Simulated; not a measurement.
# Property card for Mo2N

Level of theory: DFT r2SCAN, scalar-relativistic, plane waves, PAW.

Settings: cutoff 500 eV, Γ-centred mesh 18×18×18 on the computed 3-atom cell, Gaussian smearing of 0.10 eV; no spin polarisation.

The structure is relaxed at this level of theory with its symmetry kept. Whether it is the stable form of this composition wasn't checked.

```xyz
3
Lattice="1.4403 0.8315 4.9908 -1.4403 0.8315 4.9908 0.0000 -1.6631 4.9908" Properties=species:S:1:pos:R:3 pbc="T T T"
Mo    0.0000    0.0000    3.6358
Mo    0.0000    0.0000   11.3367
N     0.0000    0.0000    0.0000
```

```json
{
 "Space group": "R-3m (No. 166)",
 "Volume per atom": "11.95 Å³",
 "Formation energy from the elements' standard states (uncorrected)": "-0.302 eV/atom",
 "Generalised Kohn–Sham band gap": "none (metal)",
 "Density of states at the Fermi level": "1.59 states/eV per cell",
 "Löwdin character within 0.5 eV of the Fermi level": "Mo 4d 89 %, N 2p 8 %",
 "Bulk modulus": "324 GPa",
 "Its pressure derivative": "4.4",
 "Bader charges (e)": "Mo (2 in the cell) 0.73, N (1 in the cell) -1.45"
}
```

Spin polarisation was left out, and a magnetic state may lie lower.

A ferromagnetic start lost its moments in a first run, so spin was left out; other magnetic orders weren't tried.

Timing: 8 of the runs behind this took 8.1 s to 4.1 min of wall time each (median 2.7 min), on one thread of Intel Xeon Platinum 8259CL (Skylake/Cascade Lake), where recorded. Among them: r2SCAN single point, 2.5 min; r2SCAN cell relaxation, 4.1 min. The times give a sense of scale, and aren't a controlled comparison. Some hosts were shared, and the program was a development build.
